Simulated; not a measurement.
## Nb2C: a faulty run and its cure

Intended: Nb2C, PBE, plane waves and PAW. The input:

```yaml
crystal:
  lattice:
    - [3.1483736437, 0.0, 0.0]
    - [-1.5741868219, 2.7265715561, 0.0]
    - [0.0, 0.0, 4.9956079]
  atoms:
    - { symbol: Nb, position: [0.6666666667, 0.3333333333, 0.74864809] }
    - { symbol: Nb, position: [0.3333333333, 0.6666666667, 0.25135191] }
    - { symbol: C, position: [0.0, 0.0, 0.0] }
basis:
  ecutwfc: 420
kpoints:
  mp_grid: { grid: [15, 15, 8] }
hamiltonian:
  xc: pbe
scf:
  occupations: { method: gaussian, width: 0.1 }
  max_iter: 3
output:
  forces: true
  stress: true
  eigenvalues: true
```

From the log (HF is the Harris–Foulkes energy, dr2 the density residual in eV):

```text
Pseudopotential: Nb, paw, valence charge 13, recommended cutoff 420 eV (normal)
Pseudopotential: C, paw, valence charge 4, recommended cutoff 420 eV (normal)
Crystal: 3 atoms, lattice volume = 42.884 Å³
Basis set: ecut = 420 eV, 833 PW (Γ), exchange–correlation on 48×48×72 points (8 copies of the dense FFT grid, shifted against one another)
Bands: 19, of which v1, the nominal top of the filled ones, is band 15 counted from 1 (14 counted from 0)
Symmetry: 12 space group operations
Space group: P-3m1 (ITA 164), of the structure as read, at distance tolerance 3.5e-5 Å
k-points: 192 of 1800
Initial density: superposition of atomic densities, corrected by the library's trained network
SCF iter   1: HF=-9357.018921 eV  Δρ=6.96e-3  dr2=2.15e-2
SCF iter   2: HF=-9357.015296 eV  Δρ=3.75e-3  dr2=7.12e-3
SCF iter   3: HF=-9357.013779 eV  Δρ=6.04e-4  dr2=3.01e-4
Error: did not converge after 3 iterations: dr2 = 3.01e-4 (threshold 1.00e-7), under the density mixer `msr1`, which `scf.mixing.algorithm: auto` chose by the deck's other keys (type `scf.mixing.algorithm: msr1` to keep it); raise `scf.max_iter`, which need not help a stalled SCF …
```

Question: What is wrong, and how is it cured?

Answer: The fault is too few SCF iterations allowed. The limit came before the density residual met its threshold. The cure is a higher or no limit.

The change to the input:

```diff
 scf:
-  max_iter: 3
```

With the mended input the run converges and gives a pressure of -2.58 GPa, a largest force of 0.302 eV/Å, no gap.

Cost: of two timed runs behind this (inputs of 3 atoms; 1 unconverged or failed), the shorter lasted 2.2 s of wall time and the longer 2.9 s, on 2 threads (processor not recorded). The program was a development build.
